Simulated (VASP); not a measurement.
The system is TlCl.

```xyz
2
Lattice="0.0000 3.2196 3.2196 3.2196 0.0000 3.2196 3.2196 3.2196 0.0000" Properties=species:S:1:pos:R:3 pbc="T T T"
Tl    0.0000    0.0000    0.0000
Cl    3.2196    3.2196    3.2196
```

The cell comes from a database or a generator and needn't be the stable form of this composition.

Base run:

* Program: VASP 6.6.1
* Functional: PBEsol
* Potentials or basis: VASP PAW PBE potentials, release 64 (Tl_d, Cl)
* Cutoff: 520 eV
* k mesh: 7 × 7 × 7
* Occupations: fermi-dirac, width 0.05 eV
* Spin: no spin polarisation

Its results: pressure -1.1 GPa.

Task: The run is repeated on the same cell with these changes: functional from PBEsol to r2SCAN. What comes out?

Result: Pressure -0.1 GPa.

Caveats: the PAW data sets were made with another functional, which shifts forces and pressure a little.

Wall times with 2 atoms in the input: PBEsol band structure, 53 s; r2SCAN band structure, 3.6 min. They ran on one MPI rank of Intel Xeon 6975P-C (Granite Rapids). This isn't a like-for-like benchmark. The hosts were shared with other jobs.
